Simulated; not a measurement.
**TiSi: what symmetry allows forces and stress to be**

```yaml
crystal:
  lattice:
    - [3.79238, 0.01956, 0.00000]
    - [0.00930, 1.90283, 2.11413]
    - [-0.00930, -1.90283, 2.11413]
  atoms:
    - { symbol: Ti, position: [0.00000, 0.06821, 0.06821] }
    - { symbol: Si, position: [0.50000, 0.53329, 0.53329] }
```

All numbers below come from an electronic-structure code, DFT PBEsol, scalar-relativistic, plane waves, PAW.

Cutoff 420 eV; k points 12×16×16 on the computed 2-atom cell (Γ-centred); Gaussian smearing, width 0.10 eV; no spin polarisation.

This distorted cell has space group C2, with 2 operations.

Question: Without a calculation: in which directions can each atom feel a force?

Answer: A force must be left unchanged by every operation that keeps its atom in place, so it lies in the space that those operations leave fixed. Atoms that the group maps onto each other feel forces of one size.
```csv
atom,site symmetry,operations at the site,equivalent to atom,allowed force (Cartesian)
Ti1,2,2,1,"along (0.00, 0.00, 1.00)"
Si2,2,2,2,"along (0.00, 0.00, 1.00)"
```

That leaves 2 independent force components of 6, tied by 1 condition that the forces sum to zero, so 1 remains. A relaxation in this cell that keeps the symmetry moves the atoms in these directions alone.

Question: And the stress tensor?

Answer: It must be invariant under the point group, which leaves 4 independent components: yz, xz vanish.

Question: Do the computed values obey this?

Answer: Yes. Forces (eV/Å):
```
Ti1  0.000  0.000 -0.169
Si2  0.000  0.000  0.169
```

Stress (GPa, compression positive, xx yy zz yz xz xy): -6.89 -12.05 -7.69 0.00 0.00 -1.07. The program imposes the same operations on density, forces and stress, so this confirms the analysis and is no independent test of the calculation.

Cost: the PBEsol single point behind this (2 atoms in its input) took 28 s of wall time on one thread (processor not recorded). The command was `dft run input.yaml --threads 1 --pin off --max-ram 1331MiB --backend cpu --events-out ev --progress --plain --runs-dir out`. The program was a development build.
